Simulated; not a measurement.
The system is WSeS, a slab with vacuum.

```
W Se S
1.0
     3.24783    0.00000    0.00000
    -1.62392    2.81270    0.00000
     0.00000    0.00000   22.77338
W Se S
2 2 2
Direct
  0.33333 0.66667 0.45132
  0.00000 0.00000 0.15055
  0.00000 0.00000 0.37720
  0.00000 0.00000 0.52538
  0.33333 0.66667 0.21810
  0.33333 0.66667 0.08305
```

Base run:

```yaml
Program: an electronic-structure code
Functional: PBEsol
Potentials_or_basis: built-in PAW
Cutoff: "420 eV (not typed: the program's choice for these potentials)"
k_mesh: 9 × 9 × 2
Occupations: fermi-dirac, width 0.05 eV
Spin: no spin polarisation
Hubbard_terms: W d U = 5 eV
```

Its results: band gap on the k mesh 0.42 eV, direct; largest force 0.106 eV/Å.

Question: The run is repeated on the same cell with these changes: hubbard terms from W d U = 5 eV to W d U = 4 eV. What comes out?

Answer: Band gap on the k mesh 0.54 eV, direct; largest force 0.104 eV/Å.

Caveats: spin-orbit coupling is left out, which moves the levels of the heavy elements; the PAW data sets come from PBE, with cores solved anew for the run's functional, which leaves a small shift of forces and pressure.

Cost: of two timed runs behind this (PBEsol+U band structure; inputs of 6 atoms), the shorter needed 24 s of wall time and the longer 40 s, on 2 threads of Intel Xeon 6975P-C (Granite Rapids). The hosts were shared with other jobs. The program was a development build.
